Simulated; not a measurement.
Runs of the program on CdSe. It takes space group F-43m (No. 216, cubic). Conventional cell: a = 6.141 Å, b = 6.141 Å, c = 6.141 Å, α = 90.00°, β = 90.00°, γ = 90.00°. Cd (site symmetry -43m) has 4 Se at 2.66 Å as nearest neighbours. Se (site symmetry -43m) has 4 Cd at 2.66 Å as nearest neighbours. Measurements of this composition are mostly on another form, of space group No. 186.

```tsv
task	level	spin	cell	cutoff (eV)	points for each segment of the path	gap on the mesh (eV)	pressure (GPa)	V0 of scaled cells (Å³/atom)	relaxed volume (Å³/atom)	B0 (GPa)
band structure	BLYP	off	as given	420	14	0.47	(a)	-	-	-
relaxation of cell and atoms	LDA	off	relaxed	420	-	0.40	0.0	-	27.11	-
relaxation of cell and atoms	exchange-only PBE	off	relaxed	420	-	-	0.0	-	(b)	-
relaxation of cell and atoms	rPW86-PBE+rVV10	off	relaxed	420	-	-	0.0	-	29.91	-
equation of state	r2SCAN	off	as given	500	-	-	-	28.84	-	52
relaxation of cell and atoms	RPBE+D4	off	relaxed	420	-	0.75	0.0	-	28.57	-
equation of state	PBEsol	SOC, no magnetisation	as given	420	-	-	-	28.10	-	52
```

Alike in all rows: potentials or basis built-in PAW; k mesh 8 × 8 × 8; smearing fermi-dirac 0.05 eV.

**Question.** Estimate the missing entries.

**Answer.** (a) 4.0; (b) 35.25.

Caveats: the PAW data sets come from PBE, with cores solved anew for the run's functional, which leaves a small shift of forces and pressure (some runs); the plane-wave basis is chosen anew once the cell has moved, so the energies of steps on either side of that aren't comparable (some runs); the volume moved by over 15 % (some runs); the PAW data sets were made with another functional, which shifts forces and pressure a little (some runs).

A k mesh can miss the band edges, and rows without SOC leave out spin-orbit coupling on Cd, Se.

Runs at the PBE level aren't shown here.

Cost: 7 timed runs behind this (inputs of 2 atoms) took 5.5 to 75 s of wall time each (median 7.7 s), on 2 threads of Arm Neoverse V1. Of these: BLYP band structure, 5.5 s; RPBE+D4 cell relaxation, 5.6 s; LDA cell relaxation, 6.3 s; r2SCAN equation of state, 34 s; PBEsol equation of state with spin-orbit coupling, 75 s. This isn't a like-for-like benchmark. The hosts were shared, so the times are rough. The program was a development build.
